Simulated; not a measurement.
## YPt₃: levels along high-symmetry lines

```
Y Pt
1.0
     4.07610    0.00000    0.00000
     0.00000    4.07610    0.00000
     0.00000    0.00000    4.07610
Y Pt
1 3
Direct
  0.00000 0.00000 0.00000
  0.00000 0.50000 0.50000
  0.50000 0.00000 0.50000
  0.50000 0.50000 0.00000
```

Atom numbers follow the list: Y1, Pt2, Pt3, Pt4.

The cell comes from COD entry 1538851, which wasn't checked; take it as a given geometry.

Spin polarisation is left out, and whether a magnetic state lies lower isn't shown here.

Spin–orbit coupling is left out, though it moves levels of the heavy atoms by tenths of an eV or more.

The calculation used DFT, PBE, all-electron LAPW, scalar-relativistic.

Numerical set-up: a Γ-centred 8×8×8 k mesh, Fermi–Dirac smearing of 0.08 eV, basis error target 0.5 meV/atom, no spin polarisation.

Points in fractions of the reciprocal vectors of this cell: Γ (0, 0, 0), X (0, 0.5, 0), M (0.5, 0.5, 0), R (0.5, 0.5, 0.5). The path joins them by straight lines in the order Γ–X–M–Γ–R–X–R–M; legs that retrace an earlier one aren't tabulated. Energies are in eV from the Fermi level.

(1) Is there a gap?

(2) List the levels between -5 and 5 eV at the symmetry points.

Answers

(1) none: with an odd electron count and no spin polarisation the bands can't all be full, a metal in this set-up (spin order or a larger cell could open a gap).

(2) 
Γ: -2.62 (×3), -1.02 (×2), -0.12, 0.36 (×3), 2.84 (×3), 4.01 (×2)
X: -4.63, -4.57, -4.20, -3.56 (×2), -3.54, -3.28 (×2), -2.47, -2.14, -1.91, -1.82 (×2), -0.81, 0.36, 2.24 (×2), 3.43, 4.34
M: -4.74 (×2), -4.42, -4.02, -3.62, -3.38 (×2), -3.32, -3.26 (×2), -3.05, -2.32, -2.17 (×2), -1.67, -1.50, -1.06, 1.80 (×2), 3.22 (×2), 4.52
R: -3.39 (×3), -2.61 (×3), -2.12 (×2), -0.24, -0.05 (×3), 1.31 (×3), 2.68 (×3)

The run behind this (4 atoms in its input) took 2.5 min on one thread (processor not recorded). The program was a development build.
